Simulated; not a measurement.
Crystal: Gd2O3.

```xyz
5
Lattice="3.7285 0.0000 0.0000 -1.8643 3.2290 0.0000 0.0000 0.0000 5.8941" Properties=species:S:1:pos:R:3 pbc="T T T"
Gd    0.0000    2.1527    1.4610
Gd    1.8643    1.0763    4.4331
O     0.0000    2.1527    3.8058
O     1.8643    1.0763    2.0884
O     0.0000    0.0000    0.0000
```

The cell comes from a database or a generator and needn't be the stable form of this composition.

| Property | Result |
| --- | --- |
| Program | unnamed code |
| Task | relaxation of cell and atoms |
| Functional | LDA |
| Potentials or basis | built-in PAW |
| Cutoff | 420 eV (not typed: the program's choice for these potentials) |
| k mesh | 8 × 8 × 5 |
| Occupations | fermi-dirac, width 0.05 eV |
| Spin | collinear spin, ferromagnetic start |
| Starting moments | [7.0, 7.0, 0.0, 0.0, 0.0] μB |

At the start: volume 14.19 Å³/atom.

How do energy, volume and symmetry change on relaxing?

It ends after 8 steps and the volume is 13.43 Å³/atom (-5.4 %); space group P-3m1 (No. 164, to 0.05 Å); moment 14.00 μB per cell.

The path:
| step | energy change (eV) | largest force (eV/Å) | volume (Å³) |
| --- | --- | --- | --- |
| 1 | 0.0000 | 0.2377 | 70.96 |
| 2 | -0.1097 | 0.0470 | 67.56 |
| 3 | -0.1117 | 0.0205 | 67.27 |
| 4 | -0.1117 | 0.0019 | 67.28 |
| 5 | -0.0985 | 0.0028 | 67.28 |
| 6 | -0.0995 | 0.0082 | 67.11 |
| 7 | -0.0994 | 0.0027 | 67.14 |
| 8 | -0.0987 | 0.0027 | 67.14 |

Final structure:
```xyz
5
Lattice="3.6725 0.0000 0.0000 -1.8362 3.1805 0.0000 0.0000 0.0000 5.7478" Properties=species:S:1:pos:R:3 pbc="T T T"
Gd    0.0000    2.1203    1.4164
Gd    1.8362    1.0602    4.3314
O     0.0000    2.1203    3.7118
O     1.8362    1.0602    2.0360
O     0.0000    0.0000    0.0000
```

Caveat: the plane-wave basis is chosen anew once the cell has moved, so the energies of steps on either side of that aren't comparable; the pressure holds a Pulay correction of +0.8 GPa for the finite cutoff; without U or exact exchange the f levels are misplaced, which can shift volumes; the PAW data sets come from PBE, with cores solved anew for the run's functional, which leaves a small shift of forces and pressure.

Time and hardware: a run of the LDA cell relaxation behind this (5 atoms in its input) needed 75 s (wall time) on one thread of Intel Xeon at 2.3 GHz, with a peak memory of 0.5 GiB. The command was `dft run input.yaml --threads 1 --pin off --max-ram 3584MiB --backend cpu --events-out ev --progress --plain --runs-dir out`. The host was shared, so the time is rough. The program was a development build.
